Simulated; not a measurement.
SnPd3: the change of pressure with volume per atom

Periodic Kohn-Sham DFT of a crystal at fixed atoms; pressure and stress are positive in compression; the energy is the free energy less that of spherical unpolarised free atoms; site moments are those in the method's own spheres, positive along +z. The results are calculated, by an electronic-structure code.

Cell of the first row (space group Pm-3m, No. 221):
```
SnPd3
1.0
      3.8860     0.0000     0.0000
      0.0000     3.8860     0.0000
      0.0000     0.0000     3.8860
Sn Pd
1 3
Direct
  0.00000 0.00000 0.00000
  0.50000 0.50000 0.00000
  0.00000 0.50000 0.50000
  0.50000 0.00000 0.50000
```

Settings of every row: method all-electron PAW; functional PBEsol; relativity scalar; k mesh 8x8x8; filling fermi-dirac; smearing width 0.05 eV; nucleus gaussian.

Atom start moment: 0 on all atoms.

| row | volume per atom (Å³) | pressure (GPa) |
| --- | --- | --- |
| 1 | 14.671 | 14.335 |
| 2 | 14.983 | ? |
| 3 | 15.295 | 4.867 |
| 4 | 15.451 | 2.845 |
| 5 | 15.607 | 0.946 |
| 6 | 15.763 | -0.838 |
| 7 | 15.919 | -2.51 |
| 8 | 16.232 | -5.557 |
| 9 | 16.544 | -8.237 |

Question: what pressure should row 2 give?

Worked fit of pressure. Take u = (V_r/V)^(2/3) − 1 with V_r = 15.685 Å³ an atom, which is twice the finite (Eulerian) strain; such expansions in the strain, on which the Birch-Murnaghan equation of state is built, carry the rest volume and the bulk modulus. The shown rows have u = 0.04556, 0.01693, 0.01007, 0.00333, -0.0033, -0.00982, -0.02259, -0.03492. Least squares give pressure = 0.0408 + 268.772 × u + 943.17 × u² + 966 × u³ GPa; a parabola predicts inner rows, each left out in turn, worse (root mean square 0.014 against 0.0031 GPa). The rows lie off it by 0.000, 0.001, 0.001, 0.000, -0.002, -0.001, 0.004, -0.001. The pressure vanishes at u = -0.0002, or V = 15.69 Å³ an atom, and there the bulk modulus at fixed shape and fractions is B = −V dP/dV = (2/3)(1 + u) dP/du = 179 GPa. The withheld row has u = 0.031, so the fit gives 0.0408 + 268.772 × (0.031) + 943.17 × (0.031)² + 966 × (0.031)³ = 9.308 GPa.

The calculation gave 9.309 GPa. The fit lies 0.001 GPa (0.0044 % of the column's range) below it, one unit of the last digit.

Time and hardware: 9 timed runs behind this (inputs of 4 atoms) took 15 to 34 s of wall time each (median 29 s), on one thread of Arm Neoverse V1. Launch command: `dft run input.yaml --threads 1 --pin off --max-ram 4096MiB --backend cpu --events-out ev --progress --plain --runs-dir out`. The hosts were shared, and the program was a development build.
